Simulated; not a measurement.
## Structure optimisation: bismuth, A7 rhombohedral

Level of theory: DFT, revPBE, plane waves (420 eV) with PAW, scalar-relativistic. The PAW files were generated under PBE, with cores re-solved for the functional.

k-point mesh 9×9×9, Fermi-Dirac smearing 0.1 eV, no spin polarisation. Cell and atoms relax.

Starting structure:

```
CELL_PARAMETERS angstrom
2.27317 1.31241 3.95397
-2.27317 1.31241 3.95397
0.00000 -2.62483 3.95397
ATOMIC_POSITIONS crystal
Bi 0.23700 0.23700 0.23700
Bi 0.76300 0.76300 0.76300
```

Task: What cell does the relaxation end in?

Result: R-3m with a = 4.602 Å, c = 12.492 Å (c/a = 2.715); 38.18 Å³ per atom against 35.39 at the start (7.9 %).

Task: How much energy does the relaxation gain?

Result: 17.7 meV per atom.

Path of the relaxation (the plane waves are chosen anew near the end, which can shift the energy a little):

| step | E − E(final) (meV/atom) | V (Å³/atom) | P (GPa) | max force (eV/Å) |
| --- | --- | --- | --- | --- |
| 0 | 17.71 | 35.388 | 2.00 | 0.090 |
| 1 | 5.20 | 37.705 | -0.43 | 0.153 |
| 2 | 2.68 | 37.609 | 0.01 | 0.027 |
| 3 | 1.15 | 37.708 | 0.23 | 0.027 |
| 4 | 0.47 | 38.072 | 0.02 | 0.008 |
| 5 | 0.42 | 38.183 | 0.01 | 0.002 |
| 6 | 0.00 | 38.183 | 0.00 | 0.002 |

The revPBE relaxation behind this (2 atoms in its input) took 4.1 s of wall time on 4 threads (processor not recorded). The program was a development build.
